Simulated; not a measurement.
ZnO: a run of the program with trial settings.

```yaml
crystal:
  lattice:
    - [0.0, 2.2792549951, 2.2792549951]
    - [2.2792549951, 0.0, 2.2792549951]
    - [2.2792549951, 2.2792549951, 0.0]
  atoms:
    - { symbol: Zn, position: [0.0, 0.0, 0.0] }
    - { symbol: O, position: [0.75, 0.75, 0.75] }
basis:
  ecutwfc: 270
kpoints:
  mp_grid: { kspacing: 0.48 }
hamiltonian:
  xc: pbe
  pseudopotentials: { kind: nc }
scf:
  occupations: { method: fermi_dirac, width: 0.026 }
output:
  forces: true
  stress: true
  eigenvalues: true
```

Command:

```bash
dft run input.yaml --threads 1 --pin off --max-ram 1331MiB --backend cpu --events-out ev --progress --plain --runs-dir out
```

From the log (HF is the Harris–Foulkes energy, dr2 the density residual in eV):

```text
Warning: basis.ecutwfc = 270 eV is below the records' recommended 1240 eV, and the density's cutoff is lower with it unless basis.ecutrho_ratio is high enough to keep the records' density cutoff: compare with a run at a higher cutoff
Pseudopotential: Zn, nc, valence charge 20, recommended cutoff 1142.878222 eV (normal)
Pseudopotential: O, nc, valence charge 6, recommended cutoff 1240 eV (normal)
Crystal: 2 atoms, lattice volume = 23.681 Å³
Basis set: ecut = 270 eV, 259 PW (Γ), exchange–correlation on 36×36×36 points (8 copies of the dense FFT grid, shifted against one another)
Bands: 17, of which v1, the nominal top of the filled ones, is band 13 counted from 1 (12 counted from 0)
Symmetry: 24 space group operations
Space group: F-43m (ITA 216), of the structure as read, at distance tolerance 2.9e-5 Å
k-points: 10 of 125 (time reversal used)
Initial density: superposition of atomic densities
SCF iter   1: HF=-5812.471223 eV  Δρ=1.81e0  dr2=4.06e2
SCF iter   2: HF=-5623.190513 eV  Δρ=3.43e-1  dr2=1.03e1
SCF iter   3: HF=-5618.547700 eV  Δρ=5.95e-2  dr2=9.98e-1
SCF iter   4: HF=-5618.278704 eV  Δρ=2.24e-2  dr2=1.05e-1
   ...
SCF iter   7: HF=-5618.255332 eV  Δρ=2.10e-4  dr2=3.77e-6
SCF iter   8: HF=-5618.255332 eV  Δρ=8.61e-5  dr2=5.98e-7
SCF iter   9: F=-5618.255332 eV  HF=-5618.255332 eV  Δρ=8.65e-6  dr2=8.30e-9
SCF 1 converged in 9 iterations: F = -5618.255332 eV  dr2 = 8.30e-9
SCF converged after 9 iterations
Free energy (F): -5618.255332 eV
E sigma→0 (E₀):  -5618.254616 eV
Entropy (-TS):   -0.001432 eV (-0.716 meV/atom)
Fermi energy:    12.794577 eV
--- Forces (eV/Å), atoms counted from 1 ---
  atom   1  Zn    -0.00000000     0.00000000    -0.00000000
  atom   2  O      0.00000000     0.00000000     0.00000000
--- Stress (GPa, compression-positive) ---
        0.524631      -0.000000       0.000000
        0.000000       0.524631       0.000000
       -0.000000       0.000000       0.524631
  P = ⅓ Tr σ = 0.5246 GPa (5.246 kbar)
```

These settings were drawn at random to show what each does; none of the numbers is a converged property of the crystal.

Time and hardware: of two timed runs behind this (PBE single point; inputs of 2 atoms), the shorter took 1.2 s of wall time and the longer 2.5 s, on one thread (processor not recorded). The program was a development build.
